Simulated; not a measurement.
**BaVO3 under changes of volume**

One of the cells (12.633 Å³/atom); the others are scaled copies at fixed shape and fractional positions:

```
Ba V O
1.0
     3.98249    0.00000    0.00000
     0.00000    3.98249    0.00000
     0.00000    0.00000    3.98249
Ba V O
1 1 3
Direct
  0.00000 0.00000 0.00000
  0.50000 0.50000 0.50000
  0.50000 0.50000 0.00000
  0.00000 0.50000 0.50000
  0.50000 0.00000 0.50000
```

The cell comes from a database or a generator and needn't be the stable form of this composition.

- Program: an electronic-structure code
- Functional: PBE
- Potentials or basis: built-in PAW
- Cutoff: 420 eV (not typed: the program's choice for these potentials)
- k mesh: 7 × 7 × 7
- Occupations: fermi-dirac, width 0.05 eV
- Spin: collinear spin, ferromagnetic start
- Starting moments: [0.0, 2.0, 0.0, 0.0, 0.0] μB

```tsv
volume (Å³/atom)	energy over the lowest point (meV/atom)	pressure (GPa)	moment (μB per cell)
11.875	8.09	6.5	0.00
12.127	1.08	2.5	0.00
12.380	0.00	-1.1	0.00
12.633	4.37	-4.3	0.00
12.885	13.54	-7.2	0.00
13.138	31.78	-8.6	0.88
13.391	?	?	?
```

Problem. What does the run at 13.391 Å³/atom give?

Solution. Energy over the lowest point 47.26 meV/atom; pressure -10.9 GPa; moment 0.91 μB per cell.

The energies don't lie on one smooth curve, so no fit is given. The run at 13.138 Å³/atom lies farthest off, from a change of basis, grid or state.

Energies are extrapolated to zero smearing.

Caveats: the starting moments weren't kept (some runs).

Run times: 7 timed runs behind this (PBE single point; inputs of 5 atoms) needed 4.7 to 16 s of wall time each (median 5.9 s), on 2 threads of Intel Xeon at 2.7 GHz. Launch command: `dft run input.yaml --threads 2 --pin off --max-ram 5120MiB --backend cpu --events-out ev --progress --plain --runs-dir out`. The hosts were shared with other jobs. The program was a development build.
